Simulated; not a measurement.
**Self-consistent states of MnBi2Te4 (R-3m)**

All numbers are calculated (PBEsol+U, U_eff = 5.0 eV (Dudarev form) on Mn d, fully localised double counting, scalar-relativistic datasets, 420 eV, PAW set soft_2 (made for PBE), 5×5×5 mesh, Gaussian smearing of 0.05 eV) with a plane-wave PAW code.

```
CELL_PARAMETERS angstrom
2.16685 1.25103 13.63677
-2.16685 1.25103 13.63677
0.00000 -2.50206 13.63677
ATOMIC_POSITIONS crystal
Mn 0.00000 0.00000 0.00000
Bi 0.42490 0.42490 0.42490
Bi 0.57510 0.57510 0.57510
Te 0.13330 0.13330 0.13330
Te 0.86670 0.86670 0.86670
Te 0.29440 0.29440 0.29440
Te 0.70560 0.70560 0.70560
```

The structure is that of a cell as deposited in COD, unrelaxed.

Cell and atoms stay fixed, and the cell was started in 11 ways, without spin–orbit coupling. The starts were built for 5 d electrons on Mn, a formal count that the converged states needn't keep. Starting moments of the plain starts: Mn1 5.00 μB (atoms counted from 1).

Question: How many distinct unconstrained states are reached, over what range, and what is the lowest like? The starts that converged:
- total moment locked, 5.00 μB per cell (constrained)
- ferromagnetic start, free, symmetry kept, no search
- total moment held at first, then free, 2.50 μB per cell
- site moments held at Mn1 4.89 μB (constrained)
- ferromagnetic start, free, default search
- total moment locked, 2.50 μB per cell (constrained)
- ferromagnetic start, free, natural orbitals of the symmetric run filled by rank
- no spin polarisation
- total moment locked at zero, no site moments, 0.00 μB per cell (constrained)
- site moments held at Mn1 4.42 μB (constrained)
- total moment locked, 1.25 μB per cell (constrained)

Answer: 1 distinct free state (told apart by 2 meV/atom, or by moments or gap). The lowest has 5 d electrons in filled orbitals, 5 of them unpaired, the high-spin filling, a gap of 0.41 eV and a whole-number cell moment of 5 μB, as a collinear insulator must have; it came from: ferromagnetic start, free, natural orbitals of the symmetric run filled by rank; total moment held at first, then free, 2.50 μB per cell; ferromagnetic start, free, symmetry kept, no search; ferromagnetic start, free, default search.

Energies count from the lowest free state found; constrained states (a lock kept on the moments, or spin off) can lie above or below free ones. A natural orbital (eigenvector of a shell's occupation matrix) is counted as filled above 0.75 (0.9 in a metal) and as partly filled from 0.35 up to that; ↑ and ↓ are the spin channels.

| state | reached from | ΔE (meV/atom) | gap (eV) | P (GPa) | cell spin moment (μB) | site spin moments (μB) | shell filling | Hubbard energy (eV/cell) | flags |
| --- | --- | --- | --- | --- | --- | --- | --- | --- | --- |
| 1 | ferromagnetic start, free, natural orbitals of the symmetric run filled by rank; total moment held at first, then free, 2.50 μB per cell; ferromagnetic start, free, symmetry kept, no search; 1 more | 0.0 | 0.41 | -0.5 | 5.00 | Mn 4.66 | Mn 5↑ 0↓, 5.23 e | 0.62 | – |
| 2 | total moment locked, 5.00 μB per cell (constrained) | 0.0 | 0.41 | -0.5 | 5.00 | Mn 4.66 | Mn 5↑ 0↓, 5.23 e | 0.62 | – |
| 3 | site moments held at Mn1 4.42 μB (constrained) | 18.1 | 0.45 | – | 5.00 | Mn 4.42 | Mn 5↑ 0↓, 5.34 e | 0.89 | – |
| 4 | site moments held at Mn1 4.89 μB (constrained) | 23.1 | 0.34 | – | 5.00 | Mn 4.88; Te -0.07 | Mn 5↑ 0↓, 5.14 e | 0.40 | – |
| 5 | total moment locked, 2.50 μB per cell (constrained) | 279.4 | metal | -0.2 | 2.50 | Mn 4.51; Bi -0.18; Te -0.20, -0.24 | Mn 5↑ 0↓, 5.24 e | 0.77 | – |
| 6 | total moment locked, 1.25 μB per cell (constrained) | 407.8 | metal | -1.4 | 1.25 | Mn 1.34 | Mn 3↑ 2↓, 5.45 e | 1.17 | – |
| 7 | total moment locked at zero, no site moments, 0.00 μB per cell (constrained) | 699.8 | metal | -3.3 | 0.00 | under 0.05 | Mn 2↑(+1 partly) 2↓(+1 partly), 5.91 e | 1.73 | – |
| 8 | no spin polarisation | 699.8 | metal | -3.3 | 0.00 | under 0.05 | Mn 2 filled, 1 partly in each spin, 5.91 e | 1.73 | – |

Natural occupations of the lowest free state (state 1): Mn1 spin up: 0.99 0.99 1.00 1.00 1.00; Mn1 spin down: 0.02 0.02 0.02 0.10 0.10. Since all bands are wholly filled or empty, the fractional occupations (0.10) come from mixing of the shell with the neighbours' orbitals (covalency), not from partly filled bands.

All 4 free starts end within 3 meV/atom of the lowest, so here the result hardly hangs on the start.

With one Mn ion in the cell, Mn moments can't oppose each other.

In the lowest free state the fixed cell carries forces up to 0.33 eV/Å; relaxing would change energies and could change the order of close states.

Measured magnetic order: antiferromagnetic, with a Néel temperature of 24.5 K (“The Layer-inserting Growth of Antiferromagnetic Topological Insulator MnBi2Te4 Based on Symmetry and Its X-ray Photoelectron Spectroscopy”, 2020, arxiv:2002.07390). The lowest state here has parallel moments, the only order that a cell with one magnetic ion allows, so it isn't the measured ground state.

Other starts might reach a lower state still. For metallic states the mesh is coarse, so energy differences carry some meV/atom. Spin–orbit coupling is left out. U wasn't fitted or computed for this material, so the results show what this U gives and needn't match the real solid. Stress under a held lock on site moments or directions isn't converged. Gaps are Kohn–Sham gaps over the k-mesh alone and may be smaller between its points.

Run times: 11 timed runs behind this (inputs of 7 atoms) took 9 s to 2.2 min of wall time each (median 18 s), on 4 threads of Arm Neoverse V2. Launch command: `dft run input.yaml --threads 4 --pin off --max-ram 6144MiB --backend cpu --events-out ev --progress --plain --runs-dir out`. The hosts were shared, so the times are rough. The program was a development build.
